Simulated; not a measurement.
# SmC2 (I4/mmm): further runs, part 2 of 2

The steps go on from the part before.

## 3. Band structure, PBEsol, non-collinear spin, ferromagnetic start, spin-orbit coupling

input.yaml

```yaml
crystal:
  lattice:
    - [-1.8865757328, 1.8865757328, 3.180447582]
    - [1.8865757328, -1.8865757328, 3.180447582]
    - [1.8865757328, 1.8865757328, -3.180447582]
  atoms:
    - { symbol: Sm, position: [0.0, 0.0, 0.0], spin: 5.0, spin_axis: [0.0, 0.0, 5.0] }
    - { symbol: C, position: [0.39847388, 0.39847388, 0.0] }
    - { symbol: C, position: [0.60152612, 0.60152612, 0.0] }
hamiltonian:
  xc: pbesol
  pseudopotentials: { kind: paw_fr }
magnetization:
  noncollinear: true
  spin_orbit: true
kpoints:
  mp_grid: { grid: [10, 10, 10] }
  band_path:
    path:
      - [[0.0, 0.0, 0.0], [0.5, -0.5, 0.0], [0.5, -0.5, 0.1759308526], [0.3379654263, -0.3379654263, 0.3379654263], [0.0, 0.0, 0.0], [0.5, 0.5, -0.5], [0.6620345737, 0.3379654263, -0.3379654263], [0.5, 0.0, 0.0], [0.75, -0.25, -0.25], [0.8240691474, 0.1759308526, -0.5], [0.5, 0.5, -0.5]]
      - [[0.5, -0.5, 0.0], [0.75, -0.25, -0.25]]
    npoints: 14
scf:
  occupations: { method: fermi_dirac, width: 0.05 }
  n_extra_bands: 7
output:
  forces: true
  stress: true
  eigenvalues: true
  fatbands: false
```

Potentials or basis: built-in PAW.

Started as:

```console
$ dft run input.yaml --threads 2 --pin off --max-ram 5632MiB --backend cpu --events-out ev --progress --plain --runs-dir out
```

Output:

```text
Warning: output.stress: scf.convergence.dr2_threshold = 1e-7 eV (the SCF's general default) is looser than the 3e-10 eV advised for a printed stress (1e-10 eV for each atom of the cell: 3). What an SCF threshold leaves in a stress goes as its square root, and in the free energy as the threshold itself, and one threshold admits the most on a small cell: of the crystals measured, under no hybrid functional and no lock of the moments, on runs that ended without the residual-converged pass, on stresses that held no estimate of that error, the worst erred by over 100 MPa in a component at 1e-7 eV an atom and by under 5 at 1e-10. Set scf.convergence.dr2_threshold to 3e-10 eV or tighter. The threshold is an SCF's pass mark: one that does not reach it within its budget of iterations ends unconverged, or closes short of it on a stop that the run arms, and scf.convergence.dr2_threshold's page says what that costs each kind of run
Warning: RAYON_NUM_THREADS=2 ignored (pool sized by the plan → 2); use --threads N
scf.n_extra_bands = 7 over 24 filled bands (N_el = 24.0): the run solves 31 bands
Engine: dft, x86_64-unknown-linux-gnu
Pseudopotentials: kind: paw_fr
Pseudopotential: Sm, paw_fr, valence charge 16, recommended cutoff 420 eV (normal), Sm.paw#standard-fr
Pseudopotential: C, paw_fr, valence charge 4, recommended cutoff 420 eV (normal), C.paw#standard-fr
Functional definition: PBEsol
  exchange = pbesol_x
  correlation = pbesol_c
Crystal: 3 atoms, lattice volume = 45.279 Å³
Basis set: ecut = 420 eV, 879 PW (Γ), exchange–correlation on 60×60×60 points (8 copies of the dense FFT grid, shifted against one another)
Bands: 31, of which v1, the nominal top of the filled ones, is band 24 counted from 1 (23 counted from 0)
Symmetry: 8 space group operations + 8 with time reversal
Magnetic group: BNS 139.537 (UNI 1197), of the structure as read, at distance tolerance 3.6e-5 Å
k-points: 102 of 1000 (time reversal used)
Projection manifold: j_resolved (fully-relativistic pseudo-atomic orbitals)
Non-local potential: Sm, projectors of the file, l = 0: 3, l = 1: 4, l = 2: 4, l = 3: 6
Non-local potential: C, projectors of the file, l = 0: 2, l = 1: 4, l = 2: 2
PAW form: soft (Blöchl's): semilocal exchange-correlation on the pseudo side does not see the compensation charge
PAW frozen core: Sm, regenerated for the run's functional, and the local potential with it (the file was generated under x = pbe(κ = 0.804, μ = 0.2195149727645171), c = pbe(β = 0.06672455060314922))
PAW frozen core: C, regenerated for the run's functional, and the local potential with it (the file was generated under x = pbe(κ = 0.804, μ = 0.2195149727645171), c = pbe(β = 0.06672455060314922))
PAW one-centre angular grid: Sm, 590 points (default); XC on 64 Gauss nodes
PAW one-centre angular grid: C, 110 points (default); XC on 64 Gauss nodes
Initial density: superposition of atomic densities (chi_scale 0.1, normalization cell, long waves kept (reshape's long-wave potential 0.00 eV rms))
Starting moments: Σ|m| = 5 μB on 1 of 3 sites
Initial wavefunctions: pseudopotential atomic-orbital guess
Functional: x = pbesol(κ = 0.804, μ = 0.12345679012345678), c = pbesol(β = 0.046)
[... 32 lines left out ...]
Free energy (F): -8646.747698 eV
Harris-Foulkes:  -8646.747698 eV  (|F-HF|=1.98e-9)
Internal energy: -8646.674117 eV  (E = F + TS)
E sigma→0 (E₀):  -8646.710907 eV
Entropy (-TS):   -0.073580 eV (-24.527 meV/atom)
Fermi energy:    11.058167 eV
--- Per-component energies (eV) ---
  E_band       = 15.129448
  E_kinetic    = 513.880761
  E_local      = -1624.223037  (includes V_loc(G=0)·N_el)
  E_nonlocal   = 449.050081
  E_hartree    = 606.534356
  E_xc         = -271.819305
  E_vxc        = -312.426047  (∫ρ·V_xc dr)
  E_paw        = -6320.269131  (= ΣΔE_a)
  E_vpaw       = -224.219267  (= ΣTr[D̂ρ^β])
  E_aug_tail   = 0.000013  (compensation charges beyond the density's cutoff)
  E_ewald      = -2000.382823
  E_core_change = 0.554968  (= ΣΔE_core)
  E_smearing   = -0.073580  (= −TS)
  E_closure    = -0.000000  (closes the sum)
  Σ components = -8646.747698   (vs F -8646.747698, Δ=0.00e0)
--- Forces (eV/Å), atoms counted from 1 ---
  atom   1  Sm    -0.00000000    -0.00000000     0.00000000
  atom   2  C      0.00000000    -0.00000000     0.39671800
  atom   3  C      0.00000000    -0.00000000    -0.39671800
  max |Σ_I F_I| component: 1.11e-16 eV/Å
--- Stress (GPa, compression-positive) ---
        0.251560       0.000000       0.000000
        0.000000       0.251560       0.000000
        0.000000       0.000000      -2.097932
  P = ⅓ Tr σ = -0.5316 GPa (-5.316 kbar)
--- Band table (eV; the first three rows and the last of 102) ---
  k-point 0: bands = ["-28.5268", "-26.1209", "-10.1070", "-9.4519", "-6.8754", "-6.0136", "-5.4431", "-5.1109", "-3.6148", "-3.5765", "6.1794", "6.3476", "6.6007", "6.7011", "8.1059", "8.1527", "8.3294", "8.4202", "10.6334", "10.7427", "10.7509", "10.9894", "11.1374", "11.3021", "11.3449", "11.3819", "11.4422", "11.6738", "11.7076", "12.2089", "12.9125"]
  k-point 1: bands = ["-28.5209", "-26.1134", "-10.1437", "-9.4766", "-6.9709", "-6.0976", "-5.4857", "-5.2862", "-3.4128", "-3.2680", "6.1773", "6.3531", "6.4851", "6.5898", "7.7093", "7.8948", "8.0710", "8.3113", "10.5382", "10.6790", "10.7300", "10.8367", "11.0174", "11.1770", "11.2295", "11.2761", "11.3413", "12.1090", "12.1411", "12.8406", "13.3009"]
  k-point 2: bands = ["-28.5056", "-26.0940", "-10.2295", "-9.5360", "-7.1574", "-6.2727", "-5.5692", "-5.5222", "-3.0813", "-2.8447", "6.0676", "6.2568", "6.2900", "6.4017", "7.3332", "7.4678", "7.9854", "8.2187", "10.1169", "10.5692", "10.6362", "10.7021", "10.7102", "10.9455", "11.0672", "11.1365", "11.2137", "13.1528", "13.5194", "13.9615", "14.1942"]
  k-point 101: bands = ["-28.4985", "-26.0839", "-10.2206", "-9.7026", "-7.0004", "-6.3634", "-6.0496", "-5.2707", "-3.3736", "-3.3653", "5.2381", "5.5542", "7.7299", "7.8509", "7.9434", "8.1172", "8.9141", "8.9898", "10.6100", "10.6782", "10.7729", "10.8715", "10.8786", "10.9316", "11.0199", "11.3411", "11.4908", "14.2073", "14.3652", "14.4825", "14.5053"]
```

Run time: 27 s. Hardware: 2 threads of Intel Xeon 6975P-C (Granite Rapids), shared host; peak memory 0.71 GiB.

Results:

```
Free energy            : -8646.7477 eV
Pressure               : -0.5 GPa
Band gap on the k mesh : none (metal or under the smearing width)
Net moment             : 5.53 μB per cell
Absolute moment        : 5.60 μB per cell
```

Levels at the corners of the path, in eV from the Fermi level:
```tsv
point	band 22	band 23	band 24	band 25	band 26	band 27	band 28	band 29
Γ	-0.07	0.08	0.24	0.29	0.32	0.38	0.62	0.65
X	-0.46	-0.29	-0.13	-0.02	-0.02	0.17	3.13	3.30
Y	-0.25	-0.21	-0.06	-0.03	0.04	0.71	3.01	3.28
S	-0.25	-0.21	-0.04	-0.01	2.46	2.50	2.63	2.87
Γ	-0.07	0.08	0.24	0.29	0.32	0.38	0.62	0.65
Z	-0.19	-0.18	-0.13	-0.04	0.28	0.43	3.15	3.31
S1	-0.25	-0.21	-0.04	-0.01	2.46	2.50	2.63	2.87
N	-0.26	-0.15	-0.03	0.06	1.86	2.50	3.06	3.11
P	-0.28	-0.07	0.05	0.18	0.58	0.59	0.79	0.81
Y1	-0.25	-0.21	-0.06	-0.03	0.04	0.71	3.01	3.28
Z	-0.19	-0.18	-0.13	-0.04	0.28	0.43	3.15	3.31
X	-0.46	-0.29	-0.13	-0.02	-0.02	0.17	3.13	3.30
P	-0.28	-0.07	0.05	0.18	0.58	0.59	0.79	0.81
```

Moments on the atoms (μB; x, y, z):
```
Sm  0.00 0.00 5.07
C   0.00 0.00 0.03
C   0.00 0.00 0.03
```

Caveat: the magnetic or orbital state may not be the lowest; without U or exact exchange the f levels are misplaced, which can close gaps and shift moments and volumes; the PAW data sets come from PBE, with cores solved anew for the run's functional, which leaves a small shift of forces and pressure; the thresholds are loose for stress. The state reached can hang on the start; a lower one may exist.
